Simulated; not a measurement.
## Li₂VO₂: which magnetic state is lowest?

The calculation used DFT r2SCAN, scalar-relativistic, plane waves, PAW.

```cif
data_structure
_symmetry_space_group_name_H-M 'P 1'
_symmetry_Int_Tables_number 1
_cell_length_a 3.2302
_cell_length_b 3.2302
_cell_length_c 5.1931
_cell_angle_alpha 90.000
_cell_angle_beta 90.000
_cell_angle_gamma 120.000
_cell_volume 46.93
loop_
_atom_site_label
_atom_site_type_symbol
_atom_site_fract_x
_atom_site_fract_y
_atom_site_fract_z
_atom_site_occupancy
Li1 Li 0.33333 0.66667 0.13465 1
Li2 Li 0.66667 0.33333 0.86535 1
V1 V 0.00000 0.00000 0.50000 1
O1 O 0.33333 0.66667 0.74015 1
O2 O 0.66667 0.33333 0.25985 1
```

- plane-wave cutoff: 500 eV
- Γ-centred k-mesh: 12×12×8
- occupation rule: Gaussian smearing, 0.02 eV
- list of starting moments (μB, in atom order): 0 0 2 0 0
- check for lower electronic states after the SCF: asked for but not made

All runs keep this geometry, which isn't relaxed for the lowest state (largest force there 0.237 eV/Å, pressure -7.4 GPa) and needn't be a stable compound; relaxing each order would shift the differences by some 40 meV/atom, going by the pressures and a bulk modulus of about 150 GPa. No Hubbard U is used, and semilocal functionals often make open-shell oxides metallic. Site moments are spin moments in atom-centred spheres that scale with the neighbour distance. The states are those that the runs reached from these starts; a lower one can exist. No antiferromagnetic start is among these.

Task: Starts tried: no spin; ferromagnetic. Which state comes out lowest, and what are the moments?

Result: The lowest state is ferromagnetic, reached from the start “ferromagnetic”, with site moments (μB) V +2.33.

```csv
start,ends,energy above lowest (meV/atom),site moments (μB),gap on mesh (eV),P (GPa)
no spin,non-magnetic,324,none over 0.05,metal,-16.7
ferromagnetic,ferromagnetic,0.00,V +2.33,1.51,-7.4
```

Cost: 2 runs of about 1 core-minutes in all, on Arm Neoverse V2 (shared hosts).